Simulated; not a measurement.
## Ga2AsP under changes of volume

One of the cells (21.461 Å³/atom); the others are scaled copies at fixed shape and fractional positions:

```
As Ga P
1.0
     1.96511    1.13456    6.41726
    -1.96511    1.13456    6.41726
     0.00000   -2.26911    6.41726
As Ga P
1 2 1
Direct
  0.87507 0.87507 0.87507
  0.49751 0.49751 0.49751
  0.00244 0.00244 0.00244
  0.37498 0.37498 0.37498
```

The cell comes from a database or a generator and needn't be the stable form of this composition.

| Property | Result |
| --- | --- |
| Program | unnamed code |
| Functional | PBEsol |
| Potentials or basis | built-in PAW |
| Cutoff | 420 eV (not typed: the program's choice for these potentials) |
| k mesh | 8 × 8 × 8 |
| Occupations | fermi-dirac, width 0.05 eV |
| Spin | no spin polarisation |

| volume (Å³/atom) | energy over the lowest point (meV/atom) | pressure (GPa) | gap on the mesh (eV) | largest force (eV/Å) |
| --- | --- | --- | --- | --- |
| 20.174 | 16.97 | 4.9 | 1.20 | 0.076 |
| 20.603 | 6.46 | 2.9 | 1.18 | 0.057 |
| 21.032 | 0.98 | 1.2 | 1.06 | 0.039 |
| 21.461 | 0.00 | -0.4 | 0.93 | 0.023 |
| 21.890 | ? | ? | ? | ? |
| 22.320 | 9.66 | -3.1 | 0.65 | 0.006 |
| 22.749 | 19.49 | -4.2 | 0.51 | 0.019 |

What does the run at 21.890 Å³/atom give?

Energy over the lowest point 3.03 meV/atom; pressure -1.8 GPa; gap on the mesh 0.79 eV; largest force 0.009 eV/Å.

Worked out: A Birch-Murnaghan fit of order 3 (a polynomial in V^(-2/3)) to the other rows has its minimum at 21.35 Å³/atom with B0 = V·E''(V) = 77 GPa and B' = 4.6 at fixed shape and positions, which overstates the stiffness. It gives 3.03 meV/atom at 21.890 Å³/atom, against the run's 3.03, and -dE/dV = -1.8 GPa, against -1.8. A parabola through the other rows of the gap, of slope -7.16 eV per unit of ln V there, gives 0.81 eV, against the run's 0.79.

Energies are extrapolated to zero smearing.

Caveats: the PAW data sets come from PBE, with cores solved anew for the run's functional, which leaves a small shift of forces and pressure.

A mesh can miss the band edges. Spin-orbit coupling on As, Ga is left out.

Timing: 7 timed runs behind this (PBEsol single point; inputs of 4 atoms) took 9.6 to 15 s of wall time each (median 11 s), on one thread of Intel Xeon at 2.3 GHz. Launch command: `dft run input.yaml --threads 1 --pin off --max-ram 3584MiB --backend cpu --events-out ev --progress --plain --runs-dir out`. The hosts were shared, and the program was a development build.
